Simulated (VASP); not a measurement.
PRu, 16 atoms in the cell. It takes space group Pnma (No. 62, orthorhombic). Conventional cell: a = 5.533 Å, b = 3.185 Å, c = 6.131 Å, α = 90.00°, β = 90.00°, γ = 90.00°. Around Ru (site symmetry m) lie 6 P at 2.33 to 2.55 Å. Around P (site symmetry m) lie 6 Ru at 2.33 to 2.55 Å. The cell is a database's computed one.

| Property | Result |
| --- | --- |
| Program | VASP 6.6.1 |
| Task | core levels |
| Functional | PBEsol |
| Potentials or basis | VASP PAW PBE potentials, release 64 (Ru_pv, P) |
| Cutoff | 300 eV |
| k mesh | 6 × 6 × 6 |
| Occupations | methfessel-paxton, width 0.1 eV |
| Spin | no spin polarisation |
| Further INCAR settings | ALGO = Normal; EDIFF = 1e-06; NELECT = 153.0 |

Potentials or basis: VASP PAW PBE potentials, release 64 (Ru_pv, P).

Run with:

```bash
$ cat potpaw_PBE.64/Ru_pv/POTCAR potpaw_PBE.64/Ru_pv/POTCAR potpaw_PBE.64/P/POTCAR > POTCAR
$ mpirun -np 4 vasp_std > vasp.out
```

Hardware: 4 MPI ranks on AMD EPYC 7R13 Processor (Zen 3) (shared host).

Q: How long does it take, and how much memory?

A: It took 6.8 min on 4 MPI ranks on AMD EPYC 7R13 Processor (Zen 3) (shared host), peak memory 0.53 GiB a rank. Counts: scf iterations 23, k points 68.
